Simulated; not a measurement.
**AlGaN₂: Cr on a Ga site**

All numbers below come from DFT PBE, scalar-relativistic, plane waves, PAW. Settings: 420 eV cutoff, 2×2×2 k-mesh, Gaussian smearing of 0.01 eV, collinear spin.

Host crystal, relaxed:

```xyz
4
Lattice="3.1683 0.0000 0.0000 0.0000 3.1683 0.0000 0.0000 0.0000 4.4631" Properties=species:S:1:pos:R:3 pbc="T T T"
Al    1.5841    1.5841    2.2316
Ga    0.0000    0.0000    0.0000
N     1.5841    0.0000    3.2950
N     0.0000    1.5841    1.1681
```

Supercell of 32 atoms, rows in host cell vectors: 2 0 -1; -2 0 -1; 0 2 1. Atoms relax at the host's cell, keeping the symmetry that the supercell leaves at the site. The cell is small, so energies carry finite-size errors of tenths of an eV. The host's Kohn–Sham gap is 2.65 eV. Atoms are taken from and returned to the elements' standard states. Charged cells are corrected for image charges with the computed static dielectric tensor (mean 9.6) and aligned with the host's potential at far atoms (alignment terms reach 0.09 eV; the program doubts the alignment in some charges, where it is up to 0.09 eV). No band-filling term is added, and the Fermi level counts from the host's valence band top.

Defect: Cr on a Ga site set at (0.000, 0.000, 0.000) of the host cell. Before relaxation its nearest neighbours are 4 N at 1.97 Å.

| charge | E_f at the valence band top (eV) | over the neutral state (eV) | moment (μB) | largest move (Å) | atoms near the site |
| --- | --- | --- | --- | --- | --- |
| +1 | -0.39 | -1.89 | 2.00 | 0.08 | 4 N at 1.89 Å |
| 0 | 1.50 | 0.00 | 3.00 | 0.05 | 4 N at 1.96 Å |
| -1 | 4.33 | 2.83 | 4.00 | 0.07 | 4 N at 2.04 Å |

Among the charges computed the stable one is +1 at the valence band top, changing to 0 at 1.89 eV. In charge -1 the extra carrier would gain by moving to a band edge of the host, so it isn't bound in the gap. In charge -1 the cell has partly filled bands: a level of the defect may be part filled, the carrier may sit in the host's bands, or levels may cross between the k points, so transitions that involve it are doubtful.

Time and hardware: 8 of the runs behind this took 1.9 to 79 s of wall time each (median 22 s), on 1 to 4 threads of Intel Xeon Platinum 8375C (Ice Lake), where recorded. For example: PBE single point, 4.9 s on 4 threads; PBE relaxation (3 runs), 61 to 79 s each on 4 threads. Launch command of the longest: `dft run input.yaml --threads 4 --pin off --max-ram 8192MiB --backend cpu --events-out ev --progress --plain --runs-dir out`. This isn't a like-for-like benchmark. Some machines were shared with other jobs. The program was a development build.
